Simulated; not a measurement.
Ta:

```xyz
1
Lattice="-1.6513 1.6513 1.6513 1.6513 -1.6513 1.6513 1.6513 1.6513 -1.6513" Properties=species:S:1:pos:R:3 pbc="T T T"
Ta    0.0000    0.0000    0.0000
```

Base run:

| Quantity | Value |
| --- | --- |
| Program | unnamed code |
| Functional | r2SCAN |
| Potentials or basis | all-electron LAPW, scalar-relativistic |
| Cutoff | 262 eV (chosen from the basis error) |
| Basis error allowed | 0.001 eV/atom |
| k mesh | 11 × 11 × 11 |
| Occupations | fermi-dirac, width 0.05 eV |
| Spin | no spin polarisation |

Its results: pressure -0.1 GPa.

Question: The run is repeated on the same cell with these changes: functional from r2SCAN to PBE. What comes out?

Answer: Pressure 2.5 GPa.

Wall time of the runs: PBE band structure, 8.3 s; r2SCAN band structure, 10 s. They ran on one thread of Arm Neoverse V2. Each time covers all that its run computed. The hosts were shared with other jobs. The program was a development build.
